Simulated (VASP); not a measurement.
Write the native input for VASP 6.6.1 that does the following.

| Property | Result |
| --- | --- |
| Task | single point |
| Functional | PBE |
| Potentials or basis | VASP PAW PBE potentials, release 64 (Al, Ga_d, N) |
| Cutoff | 520 eV |
| k mesh | 10 × 10 × 6 |
| Occupations | gaussian, width 0.02 eV |
| Spin | no spin polarisation |
| Dipole correction | no |
| Further INCAR settings | ALGO = Normal; EDIFF = 1e-07; NBANDS = 21 |

The structure of AlGaN2 lies in POSCAR:

```
AlGaN2
1.0
    3.2283504745      0.0000000000      0.0000000000
    0.0000000000      3.2283504745      0.0000000000
    0.0000000000      0.0000000000      4.8124721030
Al Ga N
1 1 2
Direct
    0.5000000000      0.5000000000      0.5000000000
    0.0000000000      0.0000000000      0.0000000000
    0.5000000000      0.0000000000      0.7478552171
    0.0000000000      0.5000000000      0.2521447829
```

The cell comes from a database or a generator and needn't be the stable form of this composition.

The cell isn't the ideal one: strained and moved within the space group.

One way to write it, as run:

INCAR

```
SYSTEM = AlGaN2
PREC = Accurate
ENCUT = 520
EDIFF = 1E-7
ISMEAR = 0
SIGMA = 0.02
LREAL = .False.
LASPH = .True.
NELM = 100
ALGO = Normal
ISIF = 2
LWAVE = .False.
LCHARG = .True.
GGA = PE
LELF = .True.
LVHAR = .True.
NBANDS = 21
```

KPOINTS

```
Automatic mesh
0
Gamma
  10 10 6
  0 0 0
```

Potentials or basis: VASP PAW PBE potentials, release 64 (Al, Ga_d, N).

The run is started by

```console
$ cat potpaw_PBE.64/Al/POTCAR potpaw_PBE.64/Ga_d/POTCAR potpaw_PBE.64/N/POTCAR > POTCAR
$ mpirun -np 1 vasp_std > vasp.out
```

Results of the run:

```json
{
 "Pressure": "-16.3 GPa",
 "Largest force": "0.826 eV/Å",
 "Band gap on the k mesh": "1.77 eV, direct"
}
```

Caveat: so large a pressure means that the cell lies far from this level's equilibrium, or that cutoff or potentials fall short.

It took 60 s on 1 thread of AMD EPYC 9R14 (Zen 4) (shared host), peak memory 0.19 GiB.
